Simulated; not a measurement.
**Z2 indices of Bi2Te2S — the program, plane waves and PAW**

Space group R-3m (No. 166), 5 atoms in the cell of the first input below: a = 10.447 Å, b = 10.447 Å, c = 10.447 Å, α = 23.68°, β = 23.68°, γ = 23.68°.

The structure is a measured one, not always of the ambient phase, with its volume kept and shape and atoms relaxed (pressure 0.6 GPa with this functional, without spin–orbit coupling). Functional: PBE.

Input:

```yaml
crystal:
  lattice:
    - [2.143050803, 1.237290958, 10.1492166608]
    - [-2.143050803, 1.237290958, 10.1492166608]
    - [0.0, -2.474581916, 10.1492166608]
  atoms:
    - { symbol: Bi, position: [0.609532247, 0.609532247, 0.609532247] }
    - { symbol: Bi, position: [0.390467753, 0.390467753, 0.390467753] }
    - { symbol: Te, position: [0.2174215426, 0.2174215426, 0.2174215426] }
    - { symbol: Te, position: [0.7825784574, 0.7825784574, 0.7825784574] }
    - { symbol: S, position: [0.0, 0.0, 0.0] }
basis:
  ecutwfc: 420
  ecutrho_ratio: 4
kpoints:
  mp_grid: { grid: [6, 6, 6] }
hamiltonian:
  xc: pbe
scf:
  occupations: { method: gaussian, width: 0.05 }
output:
  forces: true
  stress: true
  eigenvalues: true
  populations: true
  topological_invariants: true
magnetization:
  noncollinear: true
  spin_orbit: true
```

```bash
dft run input.yaml --threads 8 --pin off --max-ram 15360MiB --backend cpu --events-out ev --progress --plain --runs-dir out
```

Time: 3.4 min on 8 threads of AMD EPYC 7R43 64-Core Processor (Zen 3), on a shared host, peak memory 3.5 GiB.

Without spin–orbit coupling the gap on a 8×8×8 mesh is 0.32 eV. With it, in a separate run (self-consistent on 8×8×8, bands on 10×10×10), a gap of 0.26 eV parts the filled from the empty bands (a gap on a mesh is an upper bound, as the edges may lie between its points, so gaps on unlike meshes don't measure the coupling's effect alone). The indices are those of the lowest 68 bands, and their direct separation from the next band is open.

Odd-parity bands among them at the eight time-reversal-invariant momenta (inversion centre at 0.000 0.000 0.000):

```json
{"k": "0.0 0.0 0.0", "odd bands": "34"}
{"k": "0.0 0.0 0.5", "odd bands": "36"}
{"k": "0.0 0.5 0.0", "odd bands": "36"}
{"k": "0.0 0.5 0.5", "odd bands": "36"}
{"k": "0.5 0.0 0.0", "odd bands": "36"}
{"k": "0.5 0.0 0.5", "odd bands": "36"}
{"k": "0.5 0.5 0.0", "odd bands": "36"}
{"k": "0.5 0.5 0.5", "odd bands": "36"}
```

**Question.** What are the Z2 indices by the rule of Fu and Kane?

**Answer.** Each Kramers pair counts once, so δ = (−1)^(odd bands / 2): −, +, +, +, +, +, +, +. The product of all eight gives ν0, the products over the planes k_i = 1/2 the weak indices: (1;000). The Wilson-loop planes give (1;000).

**Question.** The cell is scaled in volume by 0.96 and 1.05 with the atoms carried along. Do the indices change?

**Answer.** No.

| volume ratio | pressure with spin–orbit coupling (GPa) | smallest direct separation sampled (eV) | at k | separation | Z2 |
| --- | --- | --- | --- | --- | --- |
| 0.96 | 3.3 | 0.336 | 0.15 0.19 0.19 | open | (1;000) |
| 1.00 | 1.0 | 0.315 | 0.15 0.19 0.19 | open | (1;000) |
| 1.05 | -1.3 | 0.290 | 0.15 0.19 0.19 | open | (1;000) |

Caveats: atoms feel forces of up to 0.12 eV/Å at volume ratio 1.00; atoms feel forces of up to 0.22 eV/Å at volume ratio 1.05; atoms feel forces of up to 0.44 eV/Å at volume ratio 0.96; semilocal functionals can invert narrow gaps falsely.

Bi2Te2S comes out as a strong topological insulator, in line with what is known of the tetradymite family. The nontrivial index comes from Γ alone, where the filled bands hold one odd Kramers pair fewer than at the other invariant momenta. This fits the familiar mechanism: spin-orbit coupling, strong on Bi and appreciable on Te, pushes an even, Bi-derived p_z state below an odd, chalcogen-derived one at the zone centre. That orbital assignment is an inference, since parities alone don't give atomic character.

The index survives both compression and expansion, as expected if no parity-changing band crossing intervenes. The smallest sampled separation falls steadily from 0.336 to 0.290 eV as the cell grows, probably because the hybridisation between the inverted bands weakens. It lies away from the invariant momenta, however, so it doesn't measure the inversion energy at Γ or how far the crystal is from a topological transition. The bulk index guarantees gapless surface states, but not that their Dirac point lies clear of the bulk bands.
